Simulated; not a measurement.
**InAg$_{3}$: computed properties**

The calculation used DFT PBEsol, scalar-relativistic, plane waves, PAW.

Settings: cutoff 420 eV, Γ-centred mesh 10×10×10 on the computed 4-atom cell, Gaussian smearing of 0.10 eV; no spin polarisation.

The structure is relaxed at this level of theory with its symmetry kept. Whether it is the stable form of this composition wasn't checked.

```cif
data_structure
_symmetry_space_group_name_H-M 'Pm-3m'
_symmetry_Int_Tables_number 221
_cell_length_a 4.1382
_cell_length_b 4.1382
_cell_length_c 4.1382
_cell_angle_alpha 90.000
_cell_angle_beta 90.000
_cell_angle_gamma 90.000
_cell_volume 70.86
loop_
_atom_site_label
_atom_site_type_symbol
_atom_site_symmetry_multiplicity
_atom_site_Wyckoff_symbol
_atom_site_fract_x
_atom_site_fract_y
_atom_site_fract_z
_atom_site_occupancy
In1 In 1 a 0.00000 0.00000 0.00000 1
Ag1 Ag 3 c 0.00000 0.50000 0.50000 1
```

| Item | Value |
| --- | --- |
| Space group | Pm-3m (No. 221) |
| Volume per atom | 17.72 Å³ |
| Formation energy from the elements' standard states (uncorrected) | -0.062 eV/atom |
| Kohn–Sham band gap | none (metal) |
| Density of states at the Fermi level | 1.18 states/eV per cell |
| Löwdin character within 0.5 eV of the Fermi level | In 5p 47 %, Ag 5s 18 %, Ag 4d 15 %, In 5s 9 %, unprojected 11 % |
| Bulk modulus | 104 GPa |
| Its pressure derivative | 6.0 |
| Bader charges (e) | In (1 in the cell) 0.49, Ag (3 in the cell) -0.16 |

Timing: 11 of the runs behind this took 1.3 to 95 s of wall time each (median 16 s), on 1 to 4 threads of Arm Neoverse N1 or Intel Xeon at 2.5 GHz (Skylake/Cascade Lake), where recorded. Among them: PBEsol single point (8 runs), 10 to 95 s each on one thread; PBEsol cell relaxation, 68 s on one thread. Each time covers all that its run computed. Some hosts were shared, and the program was a development build.
